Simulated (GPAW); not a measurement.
Runs of GPAW 26.7.0 on Mg. Symmetry: I4/mmm, No. 139, tetragonal system. Conventional cell: a = 3.672 Å, b = 3.672 Å, c = 3.359 Å, α = 90.00°, β = 90.00°, γ = 90.00°. Mg (site symmetry 4/mmm) is surrounded by 10 Mg at 3.09 to 3.36 Å. This isn't the form of Mg at room conditions, which is hcp.

```csv
task,level,potentials or basis,spin,cell,k mesh,smearing,convergence,maxiter,optimizer,fmax,max steps,other keys,mesh quality,gap on the mesh (eV),pressure (GPa)
relaxation of cell and atoms,OLYP,"PAW data sets generated in the run's folder for this functional, pw",off,relaxed from: cell strained at random at fixed volume,5 × 6 × 5,fermi-dirac 0.05 eV,density=1e-05 energy=1e-05,150,BFGS,0.05 eV/Å,100,-,coarse,none,0.0
density of states,M06-L+D4,"GPAW PAW data sets (gpaw-data 1.2.1), pw",off,cell strained at random at fixed volume,6 × 6 × 5,fermi-dirac 0.05 eV,-,150,-,-,-,-,coarse,none,-2.3
single point,PBE,"GPAW PAW data sets (gpaw-data 1.2.1), pw",off,as given,11 × 11 × 11,fermi-dirac 0.05 eV,-,150,-,-,-,-,not flagged,none,(a)
band structure,RPBE+D3(BJ)+ATM,"the program's PAW data sets (release 1.2.1) made for this functional, pw","SOC, no magnetisation",volume scaled by 1.15,10 × 10 × 10,fermi-dirac 0.05 eV,-,150,-,-,-,-,not flagged,-,-13.2
single point,PBE,"GPAW PAW data sets (gpaw-data 1.2.1), pw",off,cell strained at random at fixed volume,11 × 11 × 11,fermi-dirac 0.05 eV,-,150,-,-,-,-,not flagged,none,0.4
```

Alike in all rows: cutoff (eV) 800.

Problem. Fill in the values left out.

Solution. (a) 0.5.

Caveats: some runs use coarse meshes; pairwise dispersion overbinds metals, which lowers pressure and volume (some runs); the real-space grid changes only in steps as the cell moves (some runs); the PAW data sets were made with another functional, which shifts forces and pressure a little (some runs); spin-orbit coupling was added after a scalar SCF, so levels and gaps hold it while energy, forces, pressure and moments don't (some runs).

A gap of «none» marks a metal or a gap under the smearing width.

Cost: 5 timed runs behind this took 31 s to 6.3 min of wall time each (median 2.2 min), on one thread of Arm Neoverse V1. Of these: PBE single point (2 runs), 31 s to 2.2 min each; OLYP cell relaxation, 2.7 min. This isn't a like-for-like benchmark. The hosts were shared with other jobs, which can slow a run.
